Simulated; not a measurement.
# ZnO: from supercell energies to defect levels (Ba on the Zn site)

Level of theory: DFT PBE, scalar-relativistic, plane waves, PAW. (420 eV cutoff, 2×2×2 k-mesh, shifted by half a step, Gaussian smearing of 0.01 eV, collinear spin in charge +1, -1 alone)

Host crystal, relaxed:

```
Zn O
1.0
     3.27939    0.00000    0.00000
    -1.63970    2.84004    0.00000
     0.00000    0.00000    5.29323
Zn O
2 2
Direct
  0.66667 0.33333 0.50060
  0.33333 0.66667 0.00060
  0.66667 0.33333 0.87971
  0.33333 0.66667 0.37971
```

The Ba on the Zn site was set at (0.667, 0.333, 0.501) of the host cell, in a supercell of 36 sites (444 Å³), relaxed at fixed cell in each charge q, from a start with the atoms near it displaced at random. In charge 0 some atom moved by up to 0.5 Å, so the relaxed defect can differ in kind from the start: near the site, 3 O at 2.00 Å, 1 O at 2.01 Å became 3 O at 2.42 Å, 1 O at 2.45 Å (charge 0). The host's Kohn–Sham gap is 0.74 eV and its static dielectric constant 10.9 (mean). For each charge: the supercell's free energy over the neutral one with q electrons exchanged at the valence band top, F(q) − F(0) + qE_v; the image-charge term; and the term that aligns the potential far from the defect with the host's.

Spin-orbit coupling is left out, which matters for the bands and energies of heavy elements.

```csv
q,F(q) − F(0) + qE_v (eV),image charge (eV),alignment (eV)
+1,-0.513,0.247,0.442
0,0.000,0.000,0.000
-1,2.789,0.247,-0.752
```

Problem. Add the terms and find the levels between neighbouring charges, ε(q/q′) = [A(q′) − A(q)]/(q − q′), with and without the two corrections.

Solution. A(q): 0.176 eV for +1, 0.000 eV for 0, 2.284 eV for -1.
```json
{"level": "(+1/0)", "corrected (eV over E_v)": "-0.18", "uncorrected (eV)": "0.51"}
{"level": "(0/-1)", "corrected (eV over E_v)": "2.28", "uncorrected (eV)": "2.79"}
```

As a check, a point charge in a simple cubic cell of this volume has q²αe²/(2εL) = 0.246 q² eV (e² = 14.40 eV Å, α = 2.837, L = 7.63 Å); the shape of the real cell and the anisotropy of ε can change it somewhat. The term grows as q², so it pushes donor levels down and acceptor levels up. The program doubts the alignment for q = -1, so levels beside it are uncertain by about that term.

Problem. Which of these charges is lowest with the Fermi level at the valence band top, at mid-gap and at the conduction band bottom?

Solution. The line A(q) + qE_F that lies lowest gives the charge: 0 at E_F = 0.00 eV, 0 at E_F = 0.37 eV, 0 at E_F = 0.74 eV. (+1/0) and (0/-1) fall outside this Kohn–Sham gap, so the change of charge isn't reached within it; the real gap is usually wider and may hold a localised level, while a level that comes from a carrier in the host's bands only marks the band edge and moves with it. In charge +1, -1 the cell has partly filled levels, from a carrier spread over the host's bands, a defect level that the small cell broadens into a band, or a degenerate defect level, so the levels beside it are doubtful. In charge +1 the extra carrier may sit in the host's bands, sampled away from their edge; a term of -0.18 eV would put the level beside it at that edge (it also undoes corrections that don't apply to a spread carrier) and isn't included above. In charge -1 the extra carrier may sit in the host's bands, sampled away from their edge; a term of -1.54 eV would put the level beside it at that edge (it also undoes corrections that don't apply to a spread carrier) and isn't included above. Charges beyond those computed could lie lower near the band edges.

Problem. The neutral defect forms at -0.74 eV with atoms taken from and returned to the elements. What are the formation energies at those three Fermi levels, and what share of sites would hold the defect at 1200 K with E_F at mid-gap, if the host still stood at that temperature?

Solution. E_f = E_f(0) + A(q) + qE_F = -0.74, -0.74, -0.74 eV. With E_f this low the dilute formula fails: it would go in as a solid solution, not as isolated defects, or these chemical potentials lie outside the host's range of stability. Both elements stand at their elemental potentials, a limit that the host or competing compounds often put out of reach. The small cell and the narrow Kohn–Sham gap leave errors of tenths of an eV or more.

Run times: 7 of the runs behind this took 3.5 to 76 s of wall time each (median 37 s), on 1 to 4 threads of AMD EPYC 9R45 (Zen 5) or Intel Xeon 6975P-C (Granite Rapids), where recorded. Of these: PBE single point, 4.3 s on 4 threads; PBE relaxation (3 runs), 37 to 76 s each on 4 threads. Launch command of the longest: `dft run input.yaml --threads 4 --pin off --max-ram 10240MiB --backend cpu --events-out ev --progress --plain --runs-dir out`. The times give a sense of scale, and aren't a controlled comparison. Some machines were shared with other jobs. The program was a development build.
